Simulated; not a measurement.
Crystal: Fe.

```xyz
2
Lattice="2.4154 0.0000 0.0000 1.2013 2.3587 0.0000 0.0073 -0.0002 4.2731" Properties=species:S:1:pos:R:3 pbc="T T T"
Fe    0.6084    0.5412    1.0683
Fe    3.0155    1.8173    3.2048
```

This isn't the form of Fe at room conditions, which is bcc.

```yaml
Program: an electronic-structure code
Task: single point
Functional: PBEsol
Potentials_or_basis: built-in PAW
Cutoff: "420 eV (not typed: the program's choice for these potentials)"
k_mesh: 12 × 11 × 6
Occupations: fermi-dirac, width 0.05 eV
Spin: collinear spin, ferromagnetic start
Starting_moments: "[3.0, 3.0] μB"
```

On this cell: pressure -11.9 GPa; largest force 0.077 eV/Å; net moment 5.00 μB per cell; site moments Fe +2.51 μB; band gap on the k mesh none (metal or under the smearing width).

The same run follows on a disturbed copy (atoms moved at random, drawn with an rms of 0.05 Å):

```
Fe
1.0
     2.41537    0.00000    0.00000
     1.20126    2.35867    0.00000
     0.00726   -0.00016    4.27309
Fe
2
Direct
  0.13124 0.23900 0.25477
  0.86137 0.80432 0.74905
```

Question: What does the disturbed cell give?

Answer: The energy (extrapolated to zero smearing) moves by +0.8 meV/atom; pressure -11.8 GPa; largest force 0.222 eV/Å; net moment 5.02 μB per cell; site moments Fe +2.52 μB; band gap on the k mesh none (metal or under the smearing width).

Forces on the atoms (eV/Å):
```
Fe  -0.057  0.057 -0.207
Fe   0.057 -0.057  0.207
```

Stress tensor (GPa, compression positive):
```
-11.85   0.75   0.10
  0.75 -12.22  -0.18
  0.10  -0.18 -11.22
```

Caveats: the PAW data sets come from PBE, with cores solved anew for the run's functional, which leaves a small shift of forces and pressure.

Run times: of two timed runs behind this (PBEsol single point; inputs of 2 atoms), the shorter took 20 s of wall time and the longer 22 s, on one thread of Intel Xeon at 2.3 GHz. Launch command: `dft run input.yaml --threads 1 --pin off --max-ram 3584MiB --backend cpu --events-out ev --progress --plain --runs-dir out`. The hosts were shared, so the times are rough. The program was a development build.
